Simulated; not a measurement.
# Response of LaZn to small distortions

```yaml
crystal:
  lattice:
    - [3.75622, 0.00000, 0.00000]
    - [0.00000, 3.75622, 0.00000]
    - [0.00000, 0.00000, 3.75622]
  atoms:
    - { symbol: La, position: [0.00000, 0.00000, 0.00000] }
    - { symbol: Zn, position: [0.50000, 0.50000, 0.50000] }
```

Atom numbers follow the list: La1, Zn2.

The conventional cell has a = 3.756 Å, b = 3.756 Å, c = 3.756 Å, α = 90.00°, β = 90.00°, γ = 90.00°. La (atom 1) is surrounded by 8 Zn at 3.25 Å. Around Zn (atom 2) lie 8 La at 3.25 Å.

The cell is the one relaxed in the Materials Project (mp-2615), not relaxed further here; entries there can be hypothetical.

Spin–orbit coupling is left out, though it moves levels of the heavy atoms by tenths of an eV or more.

Method: DFT, PBE, PAW with the program's default frozen-core files, scalar-relativistic.

Numerical set-up: a Γ-centred 9×9×9 k mesh, Fermi–Dirac smearing of 0.08 eV, cutoff 420 eV, no spin polarisation.

The unchanged cell is at 0.42 GPa, so energy changes include a term −P ΔV where the volume moves.

In a metal, stresses and small energies carry noise from the k mesh.

x, y and z are the Cartesian axes of the cell as listed; fractional coordinates follow a strain, and an engineering shear is twice the off-diagonal strain component.

With this change (x and y strained by +1.5 %, z held), what becomes of the energy and stress?

Energy change +1.7 meV/atom; stress change (xx, yy, zz, yz, xz, xy) -1.50, -1.50, -1.06, 0.00, 0.00, 0.00 GPa, compression positive.

With equal xy, yz and zx engineering shear strains of +3 %: energy change +7.0 meV/atom; stress change (xx, yy, zz, yz, xz, xy) 0.11, 0.11, 0.11, -0.91, -0.91, -0.91 GPa, compression positive.

With this change (atom 2 (Zn) moved by (0.0693, 0.0693, 0.0693) Å), what becomes of the energy and stress and forces?

Energy change +7.6 meV/atom; stress change (xx, yy, zz, yz, xz, xy) 0.16, 0.16, 0.16, 0.13, 0.13, 0.13 GPa, compression positive; change of the force on Zn2 (-0.148, -0.148, -0.148) eV/Å.

What force constant does this one finite step give for Zn2 along its displacement (all its periodic images move with it)?

k = −ΔF·u/|u|² = 2.14 eV/Å², so the force pulls the atom back.

Timing: 4 timed runs behind this (inputs of 2 atoms) took 6.1 to 14 s of wall time each, on one thread (processor not recorded). The program was a development build.
